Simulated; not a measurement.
The system is WS2 (Tungstenite).

```
W S
1.0
     3.18000    0.00000    0.00000
    -1.59000    2.75396    0.00000
     0.00000    0.00000   12.50000
W S
2 4
Direct
  0.66667 0.33333 0.75000
  0.33333 0.66667 0.25000
  0.66667 0.33333 0.37500
  0.33333 0.66667 0.87500
  0.66667 0.33333 0.12500
  0.33333 0.66667 0.62500
```

| Property | Result |
| --- | --- |
| Program | unnamed code |
| Task | relaxation of cell and atoms |
| Functional | PBE |
| Potentials or basis | built-in PAW earlier set |
| Cutoff | 880 eV |
| Density cutoff | 3520 eV |
| k mesh | 10 × 10 × 3 |
| Occupations | fermi-dirac, width 0.05 eV |
| Spin | no spin polarisation |

At the start: volume 18.24 Å³/atom.

Task: How do energy, volume and symmetry change on relaxing?

Result: It ends after 13 steps and the volume is 21.78 Å³/atom (+19.4 %); space group P6_3/mmc (No. 194, to 0.05 Å).

Step by step:
| step | energy change (eV) | largest force (eV/Å) | volume (Å³) |
| --- | --- | --- | --- |
| 1 | 0.0000 | 0.1373 | 109.47 |
| 2 | -0.0501 | 0.1088 | 116.75 |
| 3 | -0.0708 | 0.0327 | 119.01 |
| 4 | -0.0766 | 0.0204 | 121.58 |
| 5 | -0.0792 | 0.0082 | 123.48 |
| 6 | -0.0808 | 0.0492 | 126.94 |
| 7 | -0.0810 | 0.0147 | 127.12 |
| 8 | -0.0810 | 0.0001 | 127.05 |
| 9 | -0.0828 | 0.0002 | 127.05 |
| 10 | -0.0832 | 0.0053 | 128.46 |
| 11 | -0.0834 | 0.0097 | 130.19 |
| 12 | -0.0834 | 0.0013 | 130.66 |
| 13 | -0.0836 | 0.0013 | 130.66 |

Final structure:
```
W S
1.0
     3.18853    0.00000    0.00000
    -1.59426    2.76134    0.00000
     0.00000    0.00000   14.83964
W S
2 4
Direct
  0.66667 0.33333 0.75000
  0.33333 0.66667 0.25000
  0.66667 0.33333 0.35588
  0.33333 0.66667 0.85588
  0.66667 0.33333 0.14412
  0.33333 0.66667 0.64412
```

Caveat: the volume moved by over 15 %; the plane-wave basis is chosen anew once the cell has moved, so the energies of steps on either side of that aren't comparable; this functional lacks dispersion, which binds the layers, so the pressure and a relaxed spacing across them are unreliable, and here the layers came unbound.

Run time: the PBE cell relaxation behind this (6 atoms in its input) took 3.5 min on 2 threads of Arm Neoverse V2, with a peak memory of 0.89 GiB. The command was `dft run input.yaml --threads 2 --pin off --max-ram 5632MiB --backend cpu --events-out ev --progress --plain --runs-dir out`. The host was shared, and the program was a development build.
